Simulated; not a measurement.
# SrPd$_{5}$: checking dH/dP = V

Level of theory: DFT r2SCAN, scalar-relativistic, plane waves, PAW. (500 eV cutoff, 12×12×8 k-mesh, Gaussian smearing of 0.10 eV, no spin polarisation)

Reference structure (relaxed):

```xyz
6
Lattice="5.4144 0.0000 0.0000 -2.7072 4.6890 0.0000 0.0000 0.0000 4.3850" Properties=species:S:1:pos:R:3 pbc="T T T"
Sr    0.0000    0.0000    0.0000
Pd    0.0000    3.1260    0.0000
Pd    2.7072    1.5630    0.0000
Pd    2.7072    0.0000    2.1925
Pd    1.3536    2.3445    2.1925
Pd   -1.3536    2.3445    2.1925
```

Cell and atoms were relaxed at each target pressure within the start's symmetry (P6/mmm), at zero temperature; other phases can be more stable under pressure. H = E + PV with P the target; E is the free energy at the smearing used, whose derivative the pressure is, per atom and counted from zero pressure.

| P (GPa) | V (Å³/atom) | E − E0 (meV) | H − H0 (meV) |
| --- | --- | --- | --- |
| 0 | 18.555 | 0.0 | 0.0 |
| 3 | 18.128 | 3.9 | 343.3 |
| 8 | 17.515 | 24.6 | 899.2 |
| 15 | 16.837 | 72.6 | 1648.9 |

Task: Thermodynamics gives dH/dP = V along a relaxed path. Integrate V over P by the trapezoid rule and compare with the computed enthalpies.

Result: With 1 eV/Å³ = 160.22 GPa, each step adds the mean volume times ΔP / 160.22:
```
P (GPa)  ∫V dP (meV) H − H0 (meV) difference (meV)
      3        343.4         343.3               0.1
      8        899.6         899.2               0.4
     15       1650.0        1648.9               1.1
```

V(P) curves upward, so the trapezoid rule runs high; integrating a smooth curve through the same points (P as a polynomial of degree 3 in ln V) puts that excess at about 1.0 meV at 15 GPa, against the 1.1 meV found.

Task: At 15 GPa, how much of the enthalpy change is stored energy and how much is the PV term?

Result: E rises by 73 meV/atom and PV is 15 × 16.837 / 160.22 = 1576 meV/atom, so PV makes 96 % of ΔH. So between rival structures at high pressure a small difference in volume can outweigh the difference in energy: 1 % of this volume is worth 15.8 meV/atom at this pressure.

Task: What bulk modulus do the lowest pressures give, and how is the compression shared among the axes?

Result: From the pressures that the runs reached, -3.03 GPa (19.076 Å³) and 2.98 GPa (18.128 Å³), B = −ΔP/Δln V = 6.01 / 0.0510 = 118 GPa, a mean over that range. The linear compressibilities −Δln(length)/ΔP are 3.31 along a, 3.31 along b, 1.84 along c (in TPa⁻¹). With fixed angles they add up to 1/B: 8.47 against 8.47. Softest: a and b, at 39 % of the volume change per axis.

Run times: 5 of the runs behind this (inputs of 6 atoms) needed 3.5 to 6.2 min of wall time each (median 5.8 min), on one thread of Arm Neoverse V1 or Intel Xeon Platinum 8488C (Sapphire Rapids). Among them: r2SCAN cell relaxation, 3.5 min. Launch command: `dft run input.yaml --threads 1 --pin off --max-ram 2560MiB --backend cpu --events-out ev --progress --plain --runs-dir out`. The hosts were shared, so the times are rough. The program was a development build.
